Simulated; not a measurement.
**Two states of La$_{2}$Co$_{2}$Se$_{2}$O$_{3}$**

```
La Co O Se
1.0
    -2.01359    2.01359    9.11568
     2.01359   -2.01359    9.11568
     2.01359    2.01359   -9.11568
La Co O Se
2 2 3 2
Direct
  0.68344 0.68344 0.00000
  0.31656 0.31656 0.00000
  0.00000 0.50000 0.50000
  0.50000 0.00000 0.50000
  0.25000 0.75000 0.50000
  0.75000 0.25000 0.50000
  0.50000 0.50000 0.00000
  0.09516 0.09516 0.00000
  0.90484 0.90484 0.00000
```

The numbers come from plane-wave PAW DFT: PBE, with U_eff = 4.45 eV on Co d (all-electron-ortho-atomic projectors), 420 eV, 6×6×6 Γ-centred k points, fermi-dirac occupations (width 0.1 eV). Nothing was relaxed.

State A: Co3 up, Co4 up (collinear spin). State B: Co3 up, Co4 down (collinear spin).

Which state is lower, and how do they differ?

State B is lower by 6.2 meV an atom at zero smearing.

```tsv
state	free energy (meV/atom)	largest moment in a small sphere (μB)	net moment (μB/cell)	gap on mesh (eV)	pressure (GPa)	largest force (eV/Å)
A	6.2	2.45	6.00	1.73	7.6	0.37
B	0.0	2.42	0.00	1.81	7.2	0.41
```

Origin: a database entry at a rescaled volume. Caveats: gaps of Fe, Co and Ni magnets come out low on these datasets.

Timing: two timed runs behind this (inputs of 9 atoms) took 10 min of wall time each, on 2 threads of Arm Neoverse V2. Launch command: `dft run input.yaml --threads 2 --pin off --max-ram 5120MiB --backend cpu --events-out ev --progress --plain --runs-dir out`. The hosts were shared, and the program was a development build.
